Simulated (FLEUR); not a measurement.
A run of FLEUR MaX-R8.1 (later development tree) is set up as follows.

The input inp.xml:

```xml
<?xml version="1.0" encoding="UTF-8" standalone="no"?>
<fleurInput fleurInputVersion="0.39">
   <comment>
      EuO                                                                                                 
   </comment>
   <calculationSetup>
      <cutoffs Kmax="4.1" Gmax="12.7" GmaxXC="12.7" numbands="0"/>
      <scfLoop itmax="60" minDistance="0.00001" maxIterBroyd="15" imix="Anderson" alpha="0.05" precondParam="0.0" spinf="2.0" sdNocoIR="T"/>
      <coreElectrons ctail="F" frcor="F" kcrel="0" coretail_lmax="0"/>
      <xcFunctional name="LibXC" relativisticCorrections="F">
         <LibXCName exchange="mgga_x_r2scan" correlation="mgga_c_r2scan"/>
         <AuxGGA exchange="117" correlation="130"/>
      </xcFunctional>
      <magnetism jspins="2"/>
      <soc l_soc="F" theta="0.0" phi="0.0" spav="F"/>
      <expertModes spex="0" secvar="F"/>
      <geometryOptimization l_f="F" forcealpha="1.0" forcemix="BFGS" epsdisp="0.00001" epsforce="0.00001"/>
      <ldaU l_linMix="F" mixParam="0.05" spinf="1.0"/>
   </calculationSetup>
   <cell>
      <bzIntegration valenceElectrons="23.0" mode="hist" fermiSmearingEnergy="0.00183747">
         <kPointListSelection listName="default-1"/>
         <!-- k-points included here -->
         <xi:include xmlns:xi="http://www.w3.org/2001/XInclude" href="kpts.xml"> </xi:include>
      </bzIntegration>
      <!-- symmetry operations included here -->
      <xi:include xmlns:xi="http://www.w3.org/2001/XInclude" href="sym.xml"> </xi:include>
      <bulkLattice scale="1.0">
         <bravaisMatrix>
            <row-1>    0.0000000000000000     4.8602811061649698     4.8602811061649698</row-1>
            <row-2>    4.8602811061649698     0.0000000000000000     4.8602811061649698</row-2>
            <row-3>    4.8602811061649698     4.8602811061649698     0.0000000000000000</row-3>
         </bravaisMatrix>
      </bulkLattice>
   </cell>
   <atomSpecies>
      <species name="Europium (7.000" element="Eu" atomicNumber="63">
         <mtSphere radius="2.66" gridPoints="879" logIncrement="0.015"/>
         <atomicCutoffs lmax="11" lnonsphr="8"/>
         <electronConfig flipSpins="F">
            <coreConfig>(1s1/2) (2s1/2) (2p1/2) (2p3/2) (3s1/2) (3p1/2) (3p3/2) (4s1/2) (3d3/2) (3d5/2) (4p1/2) (4p3/2) (4d3/2) (4d5/2)</coreConfig>
            <valenceConfig>(5s1/2) (5p1/2) (5p3/2) (6s1/2) (4f5/2) (4f7/2)</valenceConfig>
            <stateOccupation state="(4f5/2)" spinUp="3.0" spinDown="0.0"/>
            <stateOccupation state="(4f7/2)" spinUp="4.0" spinDown="0.0"/>
         </electronConfig>
         <energyParameters s="6" p="5" d="5" f="4"/>
         <lo type="SCLO" l="0" n="5" eDeriv="0"/>
         <lo type="HELO" l="1" n="6" eDeriv="0"/>
         <lo type="HELO" l="1" n="6" eDeriv="1"/>
         <lo type="SCLO" l="2" n="5" eDeriv="2"/>
         <lo type="SCLO" l="3" n="4" eDeriv="2"/>
      </species>
      <species name="Oxygen (O)" element="O" atomicNumber="8">
         <mtSphere radius="1.77" gridPoints="585" logIncrement="0.018"/>
         <atomicCutoffs lmax="8" lnonsphr="6"/>
         <electronConfig flipSpins="F">
            <coreConfig>(1s1/2)</coreConfig>
            <valenceConfig>(2s1/2) (2p1/2) (2p3/2)</valenceConfig>
            <stateOccupation state="(2p1/2)" spinUp="0.666667" spinDown="0.666667"/>
            <stateOccupation state="(2p3/2)" spinUp="1.333333" spinDown="1.333333"/>
         </electronConfig>
         <energyParameters s="2" p="2" d="3" f="4"/>
         <lo type="SCLO" l="0" n="2" eDeriv="2"/>
         <lo type="SCLO" l="1" n="2" eDeriv="2"/>
         <lo type="SCLO" l="2" n="3" eDeriv="2"/>
      </species>
   </atomSpecies>
   <atomGroups>
      <atomGroup species="Europium (7.000">
         <relPos label="                   1">.0000000000 .0000000000 .0000000000</relPos>
         <force calculate="T" relaxXYZ="TTT"/>
      </atomGroup>
      <atomGroup species="Oxygen (O)">
         <relPos label="                   2">1.000/2.000 1.000/2.000 1.000/2.000</relPos>
         <force calculate="T" relaxXYZ="TTT"/>
      </atomGroup>
   </atomGroups>
   <output dos="F" band="F" slice="F">
      <checks vchk="F" cdinf="F"/>
      <bandDOS minEnergy="-.5*Htr" maxEnergy="0.5*Htr" sigma="0.015" storeEVData="T"/>
      <vacuumDOS vacdos="F" integ="F" star="F" nstars="0" locx1="0.0" locy1="0.0" locx2="0.0" locy2="0.0" nstm="0" tworkf="0.0"/>
      <unfoldingBand unfoldBand="F" supercellX="1" supercellY="1" supercellZ="1"/>
      <plotting iplot="0" polar="F">
         <plot TwoD="T" vec1="  1.0  0.0  0.0" vec2="  0.0  1.0  0.0" vec3="  0.0  0.0  1.0" zero="  0.0  0.0  0.0" file="plot"/>
      </plotting>
      <chargeDensitySlicing numkpt="0" minEigenval="0.0" maxEigenval="0.0" nnne="0" pallst="F"/>
      <specialOutput eonly="F"/>
      <moessbauerParams electricFieldGradient="T" isomerShift="T" coreHyperfine="T" valenceHyperfine="T"/>
      <magneticCircularDichroism mcd="F" energyLo="-10.0" energyUp="0.0"/>
   </output>
  <!-- We include the file relax.xml here to enable relaxations (see documentation) -->
  <xi:include xmlns:xi="http://www.w3.org/2001/XInclude" href="relax.xml"> <xi:fallback/> </xi:include>
</fleurInput>
```

Contents of crystal.txt:

```
EuO
&input cartesian=F /
0.0000000000  2.5719500000  2.5719500000
2.5719500000  0.0000000000  2.5719500000
2.5719500000  2.5719500000  0.0000000000
1.8897261246
1.0 1.0 1.0

2
63 0.0000000000  0.0000000000  0.0000000000 : 7.000
8 0.5000000000  0.5000000000  0.5000000000

&kpt div1=9 div2=9 div3=9 gamma=T /
```

inp.xml (bands)

```
<?xml version="1.0" encoding="UTF-8" standalone="no"?>
<fleurInput fleurInputVersion="0.39">
   <comment>
      EuO                                                                                                 
   </comment>
   <calculationSetup>
      <cutoffs Kmax="4.1" Gmax="12.7" GmaxXC="12.7" numbands="0"/>
      <scfLoop itmax="60" minDistance="0.00001" maxIterBroyd="15" imix="Anderson" alpha="0.05" precondParam="0.0" spinf="2.0" sdNocoIR="T"/>
      <coreElectrons ctail="F" frcor="F" kcrel="0" coretail_lmax="0"/>
      <xcFunctional name="LibXC" relativisticCorrections="F">
         <LibXCName exchange="mgga_x_r2scan" correlation="mgga_c_r2scan"/>
         <AuxGGA exchange="117" correlation="130"/>
      </xcFunctional>
      <magnetism jspins="2"/>
      <soc l_soc="F" theta="0.0" phi="0.0" spav="F"/>
      <expertModes spex="0" secvar="F"/>
      <geometryOptimization l_f="F" forcealpha="1.0" forcemix="BFGS" epsdisp="0.00001" epsforce="0.00001"/>
      <ldaU l_linMix="F" mixParam="0.05" spinf="1.0"/>
   </calculationSetup>
   <cell>
      <bzIntegration valenceElectrons="23.0" mode="hist" fermiSmearingEnergy="0.00183747">
         <kPointListSelection listName="path-1"/>
         <!-- k-points included here -->
         <xi:include xmlns:xi="http://www.w3.org/2001/XInclude" href="kpts.xml"> </xi:include>
      </bzIntegration>
      <!-- symmetry operations included here -->
      <xi:include xmlns:xi="http://www.w3.org/2001/XInclude" href="sym.xml"> </xi:include>
      <bulkLattice scale="1.0">
         <bravaisMatrix>
            <row-1>    0.0000000000000000     4.8602811061649698     4.8602811061649698</row-1>
            <row-2>    4.8602811061649698     0.0000000000000000     4.8602811061649698</row-2>
            <row-3>    4.8602811061649698     4.8602811061649698     0.0000000000000000</row-3>
         </bravaisMatrix>
      </bulkLattice>
   </cell>
   <atomSpecies>
      <species name="Europium (7.000" element="Eu" atomicNumber="63">
         <mtSphere radius="2.66" gridPoints="879" logIncrement="0.015"/>
         <atomicCutoffs lmax="11" lnonsphr="8"/>
         <electronConfig flipSpins="F">
            <coreConfig>(1s1/2) (2s1/2) (2p1/2) (2p3/2) (3s1/2) (3p1/2) (3p3/2) (4s1/2) (3d3/2) (3d5/2) (4p1/2) (4p3/2) (4d3/2) (4d5/2)</coreConfig>
            <valenceConfig>(5s1/2) (5p1/2) (5p3/2) (6s1/2) (4f5/2) (4f7/2)</valenceConfig>
            <stateOccupation state="(4f5/2)" spinUp="3.0" spinDown="0.0"/>
            <stateOccupation state="(4f7/2)" spinUp="4.0" spinDown="0.0"/>
         </electronConfig>
         <energyParameters s="6" p="5" d="5" f="4"/>
         <lo type="SCLO" l="0" n="5" eDeriv="0"/>
         <lo type="HELO" l="1" n="6" eDeriv="0"/>
         <lo type="HELO" l="1" n="6" eDeriv="1"/>
         <lo type="SCLO" l="2" n="5" eDeriv="2"/>
         <lo type="SCLO" l="3" n="4" eDeriv="2"/>
      </species>
      <species name="Oxygen (O)" element="O" atomicNumber="8">
         <mtSphere radius="1.77" gridPoints="585" logIncrement="0.018"/>
         <atomicCutoffs lmax="8" lnonsphr="6"/>
         <electronConfig flipSpins="F">
            <coreConfig>(1s1/2)</coreConfig>
            <valenceConfig>(2s1/2) (2p1/2) (2p3/2)</valenceConfig>
            <stateOccupation state="(2p1/2)" spinUp="0.666667" spinDown="0.666667"/>
            <stateOccupation state="(2p3/2)" spinUp="1.333333" spinDown="1.333333"/>
         </electronConfig>
         <energyParameters s="2" p="2" d="3" f="4"/>
         <lo type="SCLO" l="0" n="2" eDeriv="2"/>
         <lo type="SCLO" l="1" n="2" eDeriv="2"/>
         <lo type="SCLO" l="2" n="3" eDeriv="2"/>
      </species>
   </atomSpecies>
   <atomGroups>
      <atomGroup species="Europium (7.000">
         <relPos label="                   1">.0000000000 .0000000000 .0000000000</relPos>
         <force calculate="T" relaxXYZ="TTT"/>
      </atomGroup>
      <atomGroup species="Oxygen (O)">
         <relPos label="                   2">1.000/2.000 1.000/2.000 1.000/2.000</relPos>
         <force calculate="T" relaxXYZ="TTT"/>
      </atomGroup>
   </atomGroups>
   <output dos="F" band="T" slice="F">
      <checks vchk="F" cdinf="F"/>
      <bandDOS minEnergy="-.5*Htr" maxEnergy="0.5*Htr" sigma="0.015" storeEVData="T"/>
      <vacuumDOS vacdos="F" integ="F" star="F" nstars="0" locx1="0.0" locy1="0.0" locx2="0.0" locy2="0.0" nstm="0" tworkf="0.0"/>
      <unfoldingBand unfoldBand="F" supercellX="1" supercellY="1" supercellZ="1"/>
      <plotting iplot="0" polar="F">
         <plot TwoD="T" vec1="  1.0  0.0  0.0" vec2="  0.0  1.0  0.0" vec3="  0.0  0.0  1.0" zero="  0.0  0.0  0.0" file="plot"/>
      </plotting>
      <chargeDensitySlicing numkpt="0" minEigenval="0.0" maxEigenval="0.0" nnne="0" pallst="F"/>
      <specialOutput eonly="F"/>
      <moessbauerParams electricFieldGradient="T" isomerShift="T" coreHyperfine="T" valenceHyperfine="T"/>
      <magneticCircularDichroism mcd="F" energyLo="-10.0" energyUp="0.0"/>
   </output>
  <!-- We include the file relax.xml here to enable relaxations (see documentation) -->
  <xi:include xmlns:xi="http://www.w3.org/2001/XInclude" href="relax.xml"> <xi:fallback/> </xi:include>
</fleurInput>
```

Potentials or basis: all-electron, FLAPW.

Run with:

```sh
$ inpgen -f crystal.txt -profile fastHighL
$ # inp.xml edited to the form shown
$ fleur_MPI
$ fleur_MPI   # second run, on inp.xml (bands)
```

Task: What does it give for the site moments?

Result: Eu +6.84; O -0.11 μB.

Task: What does it give for the net moment?

Result: 6.99 μB per cell.

Task: Estimate the band gap along the path.

Result: None (metal or under the smearing width).

Levels at the corners of the path, in eV from the Fermi level:
Spin up:
```tsv
point	band 11	band 12	band 13	band 14	band 15	band 16	band 17	band 18
Γ	-0.35	-0.35	-0.01	-0.01	-0.01	0.03	1.89	1.89
X	-0.45	-0.45	-0.45	-0.33	-0.12	-0.12	3.77	6.02
W	-0.46	-0.46	-0.38	-0.34	-0.33	2.10	2.10	4.57
K	-0.48	-0.44	-0.43	-0.33	-0.26	0.87	4.02	4.75
Γ	-0.35	-0.35	-0.01	-0.01	-0.01	0.03	1.89	1.89
L	-0.58	-0.35	-0.35	-0.34	-0.32	2.50	4.63	4.63
U	-0.48	-0.44	-0.43	-0.33	-0.26	0.87	4.02	4.75
W	-0.46	-0.46	-0.38	-0.34	-0.33	2.10	2.10	4.57
L	-0.58	-0.35	-0.35	-0.34	-0.32	2.50	4.63	4.63
K	-0.48	-0.44	-0.43	-0.33	-0.26	0.87	4.02	4.75
U	-0.48	-0.44	-0.43	-0.33	-0.26	0.87	4.02	4.75
X	-0.45	-0.45	-0.45	-0.33	-0.12	-0.12	3.77	6.02
```
Spin down:
```csv
point,band 4,band 5,band 6,band 7,band 8,band 9,band 10,band 11,band 12,band 13
Γ,-17.99,-17.99,-4.08,-4.08,-4.08,1.10,3.06,3.06,3.06,4.81
X,-18.42,-18.42,-4.08,-4.01,-4.01,-0.09,4.90,5.43,5.72,5.86
W,-18.78,-17.60,-5.12,-4.18,-4.18,2.62,2.62,5.74,5.76,5.76
K,-18.30,-17.85,-4.82,-4.53,-4.17,1.41,4.40,5.53,5.74,5.89
Γ,-17.99,-17.99,-4.08,-4.08,-4.08,1.10,3.06,3.06,3.06,4.81
L,-18.08,-17.10,-6.00,-5.15,-5.15,3.27,4.63,5.54,5.54,5.91
U,-18.30,-17.85,-4.82,-4.53,-4.17,1.41,4.40,5.53,5.74,5.89
W,-18.78,-17.60,-5.12,-4.18,-4.18,2.62,2.62,5.74,5.76,5.76
L,-18.08,-17.10,-6.00,-5.15,-5.15,3.27,4.63,5.54,5.54,5.91
K,-18.30,-17.85,-4.82,-4.53,-4.17,1.41,4.40,5.53,5.74,5.89
U,-18.30,-17.85,-4.82,-4.53,-4.17,1.41,4.40,5.53,5.74,5.89
X,-18.42,-18.42,-4.08,-4.01,-4.01,-0.09,4.90,5.43,5.72,5.86
```

Caveat: the meta-GGA is that of a development version, with a GGA for the radial functions and cores and without core tails; spin-orbit coupling is left out, which moves the levels of the heavy elements; a cell with one magnetic atom can't hold antiferromagnetic order, which such compounds often take; without U or exact exchange the f levels are misplaced, which can close gaps and shift moments and volumes. The state reached can hang on the start; a lower one may exist.

**What was measured.**

A printed reference work, monograph reports, for a bulk crystal of EuO at 300 K: band gap 1.115 eV (optical).

Against the measured gap of EuO, 1.115 eV (optical; 300 K; a printed reference work, monograph), the calculated 0.00 eV is off by -1.11 eV. So large a miss can be the level of theory's own, or it may mean another phase, state or a wrong row. Spin-orbit coupling on Eu is left out. The value is that of r2SCAN, without temperature or zero-point motion. The run's magnetic order (collinear spin, ferromagnetic start) needn't be the measured crystal's.

Run time: the r2SCAN band structure behind this (2 atoms in its input) took 88 s (wall time) on one thread of Arm Neoverse V2. Launch command: `inpgen -f crystal.txt -profile fastHighL; fleur_MPI; fleur_MPI (bands)`. The host was shared with other jobs.
